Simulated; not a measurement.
# BaCeN2 (P6_3/mmc): the equilibrium volume

Aim: the volume at which the pressure of BaCeN2 (P6_3/mmc) vanishes.

Program: an electronic-structure code. Level of theory: DFT PBE, scalar-relativistic, plane waves, PAW. These are calculated values, not measurements.

## 1. The system as given

It takes space group P6_3/mmc (No. 194, hexagonal). Conventional cell: a = 3.693 Å, b = 3.693 Å, c = 12.720 Å, α = 90.00°, β = 90.00°, γ = 120.00°. Ba (site symmetry -6m2) is surrounded by 6 N at 2.90 Å. Ce (site symmetry -3m) is surrounded by 6 N at 2.46 Å. Around N (site symmetry 3m) lie 3 Ce at 2.46 Å and 3 Ba at 2.90 Å.

As a file:

```xyz
8
Lattice="3.6926 0.0000 0.0000 -1.8463 3.1979 0.0000 0.0000 0.0000 12.7197" Properties=species:S:1:pos:R:3 pbc="T T T"
Ba    0.0000    2.1319    9.5398
Ba    1.8463    1.0660    3.1799
Ce    0.0000    0.0000    0.0000
Ce    0.0000    0.0000    6.3599
N     0.0000    2.1319    5.1394
N     1.8463    1.0660   11.4993
N     0.0000    2.1319    1.2204
N     1.8463    1.0660    7.5803
```

## 2. At the starting volume (PBE, 6×6×2 mesh)

The input, input.yaml:

```yaml
crystal:
  lattice:
    - [3.69258808, 0.0, 0.0]
    - [-1.84629404, 3.19787508, 0.0]
    - [0.0, 0.0, 12.71971459]
  atoms:
    - { symbol: Ba, position: [0.3333333333, 0.6666666667, 0.75] }
    - { symbol: Ba, position: [0.6666666667, 0.3333333333, 0.25] }
    - { symbol: Ce, position: [0.0, 0.0, 0.0] }
    - { symbol: Ce, position: [0.0, 0.0, 0.5] }
    - { symbol: "N", position: [0.3333333333, 0.6666666667, 0.4040513] }
    - { symbol: "N", position: [0.6666666667, 0.3333333333, 0.9040513] }
    - { symbol: "N", position: [0.3333333333, 0.6666666667, 0.0959487] }
    - { symbol: "N", position: [0.6666666667, 0.3333333333, 0.5959487] }
basis:
  ecutwfc: 420
kpoints:
  mp_grid: { grid: [6, 6, 2] }
hamiltonian:
  xc: pbe
scf:
  occupations: { method: gaussian, width: 0.1 }
output:
  forces: true
  stress: true
  eigenvalues: true
```

Run with:

```sh
$ dft run input.yaml --threads 8 --pin off --max-ram 14336MiB --backend cpu --events-out ev --progress --plain --runs-dir out
```

The runs that follow: Relaxing cell and atoms.

**Question.** What will these runs give? Wanted: volume; pressure; conventional cell; gap on the mesh.

**Answer**, as computed:

| quantity | value |
| --- | --- |
| volume | 18.630 Å³/atom |
| pressure | -0.02 GPa |
| conventional cell | a = 3.687 Å, b = 3.687 Å, c = 12.660 Å, α = 90.00°, β = 90.00°, γ = 120.00° |
| gap on the mesh | 0.74 eV |

In words: From the first run shown, the volume went from 18.77 to 18.63 Å³/atom (-0.8 %) in 2 runs, where the pressure is zero within 0.02 GPa. No U acts on the 4f shell, so its levels can lie too near the Fermi level. Spin–orbit coupling is left out, though the cell holds Ce; it splits the 4f levels.

These are semilocal Kohn-Sham gaps, which aren't the measured quantity. Such gaps usually fall short of the measured ones.

Wall-clock times with 8 atoms in the input: PBE single point, 1.3 s; PBE cell relaxation, 14 s. They ran on 8 threads of Arm Neoverse V1. This isn't a like-for-like benchmark. The hosts were shared with other jobs. The program was a development build.
